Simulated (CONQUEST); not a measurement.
**HfO2 under changes of volume**

One of the cells (11.152 Å³/atom); the others are scaled copies at fixed shape and fractional positions:

```
CELL_PARAMETERS angstrom
3.61685 0.00000 0.00000
0.00000 3.61685 0.00000
0.00000 0.00000 5.11500
ATOMIC_POSITIONS crystal
Hf 0.00000 0.00000 0.00000
Hf 0.50000 0.50000 0.50000
O 0.00000 0.50000 0.25000
O 0.50000 0.00000 0.75000
O 0.00000 0.50000 0.75000
O 0.50000 0.00000 0.25000
```

Measurements of this composition are mostly on another form, of space group No. 14.

* Program: CONQUEST 1.3
* Functional: PBE
* Potentials or basis: PseudoDojo NC PBE, DZP, grid of 40 × 40 × 60 points
* k mesh: 7 × 7 × 5
* Occupations: fermi-dirac, width 0.05 eV
* Spin: no spin polarisation

```tsv
volume (Å³/atom)	energy over the lowest point (meV/atom)	pressure (GPa)	gap on the mesh (eV)
10.483	30.31	15.4	3.71
10.706	12.88	9.9	3.66
10.929	2.94	4.6	3.61
11.152	0.00	-0.4	3.56
11.375	?	?	?
11.598	13.52	-9.1	3.45
11.821	28.90	-12.7	3.40
```

Problem. What does the run at 11.375 Å³/atom give?

Solution. Energy over the lowest point 3.56 meV/atom; pressure -4.8 GPa; gap on the mesh 3.50 eV.

Worked out: A Birch-Murnaghan fit of order 3 (a polynomial in V^(-2/3)) to the other rows has its minimum at 11.14 Å³/atom with B0 = V·E''(V) = 236 GPa (rough, since the energies scatter). It gives 3.71 meV/atom at 11.375 Å³/atom, against the run's 3.56, and -dE/dV = -4.9 GPa, against -4.8. A straight line through the other rows of the gap, of slope -2.6 eV per unit of ln V, gives 3.50 eV, against the run's 3.50.

Energies are extrapolated to zero smearing.

Caveats: spin-orbit coupling is left out, which moves the levels of the heavy elements; an odd mesh through Γ misses points on the zone boundary, where band edges often lie; the basis of atomic orbitals isn't converged, which shifts pressures, moduli and gaps; the run breaks the cell's symmetry a little.

Timing: 7 timed runs behind this (PBE equation of state) took 97 s to 1.8 min of wall time each (median 1.7 min), on one thread of Intel Xeon 6975P-C (Granite Rapids). Launch command: `Conquest`. The hosts were shared with other jobs, which can slow a run.
